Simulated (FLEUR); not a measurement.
ScF3 under changes of volume

One of the cells (16.150 Å³/atom); the others are scaled copies at fixed shape and fractional positions:

```
CELL_PARAMETERS angstrom
4.01245 0.00000 0.00000
0.00000 4.01245 0.00000
0.00000 0.00000 4.01245
ATOMIC_POSITIONS crystal
Sc 0.00000 0.00000 0.00000
F 0.00000 0.00000 0.50000
F 0.00000 0.50000 0.00000
F 0.50000 0.00000 0.00000
```

* Program: FLEUR MaX-R8.1 (later development tree)
* Functional: PBE
* Potentials or basis: all-electron
* Basis: FLAPW
* Kmax: 5.08 1/bohr
* k mesh: 7 × 7 × 7
* Occupations: fermi-dirac, width 0.05 eV
* Spin: no spin polarisation

```csv
volume (Å³/atom),energy over the lowest point (meV/atom),gap on the mesh (eV)
15.181,?,?
15.504,31.20,6.58
15.827,16.84,6.47
16.150,7.24,6.37
16.473,1.67,6.26
16.796,0.00,6.16
17.119,1.98,6.05
```

Problem. What does the run at 15.181 Å³/atom give?

Solution. Energy over the lowest point 50.85 meV/atom; gap on the mesh 6.69 eV.

Worked out: A Birch-Murnaghan fit of order 3 (a polynomial in V^(-2/3)) to the other rows has its minimum at 16.78 Å³/atom with B0 = V·E''(V) = 92 GPa and B' = 3.3. It gives 50.44 meV/atom at 15.181 Å³/atom, against the run's 50.85. A straight line through the other rows of the gap, of slope -5.32 eV per unit of ln V, extrapolates to 6.69 eV, against the run's 6.69.

Energies are extrapolated to zero smearing.

Caveats: an odd mesh through Γ misses points on the zone boundary, where band edges often lie.

Timing: 7 timed runs behind this (PBE equation of state; inputs of 4 atoms) needed 92 s to 2.2 min of wall time each (median 1.7 min), on one thread of Arm Neoverse V2. Launch command: `inpgen -f crystal.txt -profile fastHighL; fleur_MPI`. The hosts were shared with other jobs.
